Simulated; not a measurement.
# Sr₂SnO₄, before and after

A trial structure of Sr₂SnO₄ was built thus: random cell by space group and Wyckoff sites (Cmmm, No. 65). The dimensions are guesses.

start:

Space group Cmmm (No. 65). a = 6.435 Å, b = 6.490 Å, c = 6.366 Å, α = 90.00°, β = 90.00°, γ = 90.00°
```csv
atom,site,symmetry,x,y,z
Sr,4j,m2m,0.5000,0.1818,0.5000
Sn,2d,mmm,0.0000,0.0000,0.5000
O,4f,..2/m,0.2500,0.2500,0.5000
O,2a,mmm,0.0000,0.0000,0.0000
O,2b,mmm,0.5000,0.0000,0.0000
```

Level of theory: DFT PBE, scalar-relativistic, plane waves, PAW. Cutoff 420 eV, Gaussian smearing, Γ-centred meshes. Cell and atoms relax first on a coarse mesh and then on a finer one. In between, the cell is made exact in the group found at 0.06 Å. In metals the finer mesh still leaves noise of several meV/atom or more. The steps can't lower the symmetry of their start. No spin polarisation.

end:

Space group Cmmm (No. 65). a = 7.943 Å, b = 10.650 Å, c = 3.950 Å, α = 90.00°, β = 90.00°, γ = 90.00°
```
atom  site  symmetry       x       y       z
  Sr    4j       m2m  0.5000  0.1462  0.5000
  Sn    2d       mmm  0.0000  0.0000  0.5000
   O    4f     ..2/m  0.2500  0.2500  0.5000
   O    2a       mmm  0.0000  0.0000  0.0000
   O    2b       mmm  0.5000  0.0000  0.0000
```

The symmetry stays Cmmm (No. 65). The volume per atom grows by 25.7 %, from 19.0 to 23.9 Å³. The shortest distance goes from 1.67 Å (Sr–O) to 1.98 Å (Sn–O). The energy falls by about 5.2 eV/atom (the start's value is from the coarse mesh).

```
Volume per atom                           : 23.87 Å³
Density                                   : 3.56 g/cm³
Energy over the elements                  : −1.23 eV/atom
Gap on the 6×6×10 mesh of the 7-atom cell : 0 eV (a metal)
```

Energies over the elements count from the elements' standard structures at the same level (O₂ as a molecule), with no fitted energy shifts. The references include grey tin.

The last run used Gaussian smearing of 0.10 eV. The cell is a metal run without spin; a magnetic state may lie lower. Symmetry constrained the relaxation, so the result can be a saddle point. In all, the 3 runs took 7.8 min on 1 thread of Intel(R) Xeon(R) Processor @ 2.70GHz, with other jobs on the host. Another cell of Sr2SnO4 relaxed alike, in I4/mmm (a cell as deposited in COD), lies 1.13 eV/atom lower, so this cell isn't the stable form at this level.
